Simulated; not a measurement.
Crystal: WO3.

```
W O
1.0
     7.29800    0.00000    0.00000
    -3.64900    6.32025    0.00000
     0.00000    0.00000    3.89900
W O
3 9
Direct
  0.00000 0.50000 0.00000
  0.50000 0.50000 0.00000
  0.50000 0.00000 0.00000
  0.42400 0.21200 0.00000
  0.21200 0.78800 0.00000
  0.78800 0.57600 0.00000
  0.57600 0.78800 0.00000
  0.78800 0.21200 0.00000
  0.21200 0.42400 0.00000
  0.00000 0.50000 0.50000
  0.50000 0.50000 0.50000
  0.50000 0.00000 0.50000
```

Base run:

* Program: an electronic-structure code
* Functional: PBE
* Potentials or basis: built-in PAW
* Cutoff: 420 eV (not typed: the program's choice for these potentials)
* k mesh: 4 × 4 × 7
* Occupations: gaussian, width 0.013 eV
* Spin: no spin polarisation

Its results: band gap on the k mesh 0.68 eV, indirect (least direct gap 1.51 eV); pressure 3.3 GPa; largest force 0.078 eV/Å.

Question: The run is repeated on the same cell with these changes: functional from PBE to r2SCAN; cutoff from 420 eV (not typed: the program's choice for these potentials) to 500 eV (not typed: the program's choice for these potentials); occupations from gaussian, width 0.013 eV to fermi-dirac, width 0.05 eV. What comes out?

Answer: Band gap on the k mesh 0.95 eV, indirect (least direct gap 1.81 eV); pressure -1.9 GPa; largest force 0.128 eV/Å.

Caveats: spin-orbit coupling is left out, which moves the levels of the heavy elements; odd divisions of the mesh miss points on the zone boundary, where band edges often lie, so the gap on the mesh can be too wide (some runs); the PAW data sets come from PBE, with cores solved anew for the run's functional, which leaves a small shift of forces and pressure (some runs).

A k mesh can miss the band edges.

Wall-clock times with 12 atoms in the input: PBE single point, 4.2 s; r2SCAN band structure, 41 s. They ran on 4 threads of Arm Neoverse V2. Launch command: `dft run input.yaml --threads 4 --pin off --max-ram 11264MiB --backend cpu --events-out ev --progress --plain --runs-dir out`. The times give a sense of scale, and aren't a controlled comparison. The hosts were shared, and the program was a development build.
